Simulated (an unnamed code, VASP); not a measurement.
## TlCl in VASP and in the unnamed code

```xyz
2
Lattice="0.0000 3.2645 3.2645 3.2645 0.0000 3.2645 3.2645 3.2645 0.0000" Properties=species:S:1:pos:R:3 pbc="T T T"
Tl    0.0000    0.0000    0.0000
Cl    3.2645    3.2645    3.2645
```

Alike in both runs: task single point; functional PBE; k mesh 8 × 8 × 8; occupations gaussian, width 0.02 eV; no spin polarisation.

|  | VASP | unnamed code |
| --- | --- | --- |
| version | VASP 6.6.1 | unnamed code |
| potentials or method | VASP PAW PBE potentials, release 64 (Tl_d, Cl) | scalar-relativistic, plane waves, PAW |
| plane-wave cutoff (eV) | 520 | 420 |
| valence electrons in the cell | 20 | 20 |

The unnamed code gave:

```
gap on the k mesh at the Fermi level (eV) : 2.55
least direct gap on the mesh (eV)         : 2.55
pressure (GPa)                            : 0.0
```

Problem. Which values does VASP return?

Solution. gap on the k mesh at the Fermi level (eV): 2.56; least direct gap on the mesh (eV): 2.56; pressure (GPa): 0.0.

Caveats: spin-orbit coupling is left out, which as a rule narrows the gap of such compounds by several tenths of an eV. PBE gaps usually lie below the measured ones, often by a third to a half. A k mesh can miss the band edges.
